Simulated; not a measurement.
## Strain response of Na₂Te

Method: DFT r2SCAN, scalar-relativistic, plane waves, PAW. Run with 500 eV cutoff, 6×6×4 k-mesh, Gaussian smearing of 0.02 eV, no spin polarisation.

Starting point, cell and atoms relaxed:

```xyz
6
Lattice="3.6393 3.6393 0.0000 -3.6393 3.6393 0.0000 0.0000 0.0000 7.2785" Properties=species:S:1:pos:R:3 pbc="T T T"
Na   -1.8196    1.8196    5.4589
Na    1.8196    1.8196    5.4589
Na    1.8196    1.8196    1.8196
Na   -1.8196    1.8196    1.8196
Te    0.0000    0.0000    0.0000
Te    0.0000    3.6393    3.6393
```

Deformation: all cell vectors scaled alike, the atoms relaxed, all within the symmetry that the strain leaves. Energies are extrapolated to zero smearing. Gaps are generalised Kohn–Sham gaps over the whole zone.

Spin-orbit coupling is left out, which matters for the bands and energies of heavy elements.

| strain (%) | ΔE (meV/atom) | a (Å) | b (Å) | c (Å) | gap (eV) |
| --- | --- | --- | --- | --- | --- |
| -4.5 | 44.1 | 4.915 | 4.915 | 6.951 | 3.10 |
| -3.0 | 18.6 | 4.992 | 4.992 | 7.060 | 2.94 |
| -1.5 | 4.4 | 5.069 | 5.069 | 7.169 | 2.80 |
| +0.0 | 0.0 | 5.147 | 5.147 | 7.279 | 2.67 |
| +1.5 | 4.0 | 5.224 | 5.224 | 7.388 | 2.54 |
| +3.0 | 15.2 | 5.301 | 5.301 | 7.497 | 2.42 |
| +4.5 | 32.7 | 5.378 | 5.378 | 7.606 | 2.31 |

**Question.** What stiffness (1/V) d²E/dε² at zero strain does a cubic fit over all points give?

**Answer.** A cubic fit gives (1/V) d²E/dε² = 189 GPa at zero strain (nine times the bulk modulus at fixed shape).

**Question.** How fast does the gap move with strain on either side?

**Answer.** -89 meV per percent on the compressed side and -84 meV per percent on the stretched side.

Run times: 14 of the runs behind this (inputs of 6 atoms) took 20 to 97 s of wall time each (median 51 s), on one thread of Arm Neoverse V1 or Arm Neoverse V2. Launch command: `dft run input.yaml --threads 1 --pin off --max-ram 2560MiB --backend cpu --events-out ev --progress --plain --runs-dir out`. The hosts were shared, and the program was a development build.
